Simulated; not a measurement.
The system is Ca3PbO.

```xyz
5
Lattice="4.8470 0.0000 0.0000 0.0000 4.8470 0.0000 0.0000 0.0000 4.8470" Properties=species:S:1:pos:R:3 pbc="T T T"
Pb    0.0000    0.0000    0.0000
Ca    2.4235    2.4235    0.0000
Ca    2.4235    0.0000    2.4235
Ca    0.0000    2.4235    2.4235
O     2.4235    2.4235    2.4235
```

Base run:

| Property | Result |
| --- | --- |
| Program | unnamed code |
| Functional | LDA |
| Potentials or basis | all-electron LAPW, scalar-relativistic |
| Cutoff | 222 eV |
| Density cutoff | 888 eV |
| Basis error allowed | 0.002 eV/atom |
| k mesh | 6 × 6 × 6 |
| Occupations | fermi-dirac, width 0.05 eV |
| Spin | no spin polarisation |

Its results: pressure -4.1 GPa.

**Question.** The run is repeated on the same cell with these changes: functional from LDA to PBEsol. What comes out?

**Answer.** Pressure -1.6 GPa.

PBEsol binds less tightly than LDA, so the same cell stands under more pressure.

Not every run made on this cell is shown here.

Wall-clock times with 5 atoms in the input: PBEsol band structure, 50 s; LDA band structure, 50 s. They ran on 4 threads of Intel Xeon at 2.5 GHz (Skylake/Cascade Lake). Each time covers all that its run computed. The hosts were shared with other jobs. The program was a development build.
